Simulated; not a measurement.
## LiAg across functionals

```xyz
2
Lattice="3.1227 0.0000 0.0000 0.0000 3.1227 0.0000 0.0000 0.0000 3.1227" Properties=species:S:1:pos:R:3 pbc="T T T"
Li    1.5614    1.5614    1.5614
Ag    0.0000    0.0000    0.0000
```

Atoms are numbered in the order listed.

The cell is the one relaxed in the Materials Project (mp-2426), not relaxed further here; entries there can be hypothetical.

One fixed cell is solved with several functionals by full-potential LAPW, scalar-relativistically. A positive pressure means that the functional wants a larger cell.

Sampling and basis: a Γ-centred 12×12×12 k mesh, Fermi–Dirac smearing of 0.05 eV, basis error target 1 meV/atom, no spin polarisation.

| setting | P (GPa) | lowest level at Γ above −25 eV, from the valence-band top or, without a gap, the Fermi level (eV) |
| --- | --- | --- |
| LDA | ? | -6.30 |
| PBEsol | -0.79 | -6.32 |
| r²SCAN | 0.83 | -6.64 |
| PBE | ? | -6.31 |

(1) Fill in "P (GPa)" for the row "PBE".

(2) Fill in "P (GPa)" for the row "LDA".

Answers

(1) 2.33.

(2) -3.75.

Timing: 4 timed runs behind this (inputs of 2 atoms) needed 6.1 to 14 s of wall time each, on one thread (processor not recorded). The program was a development build.
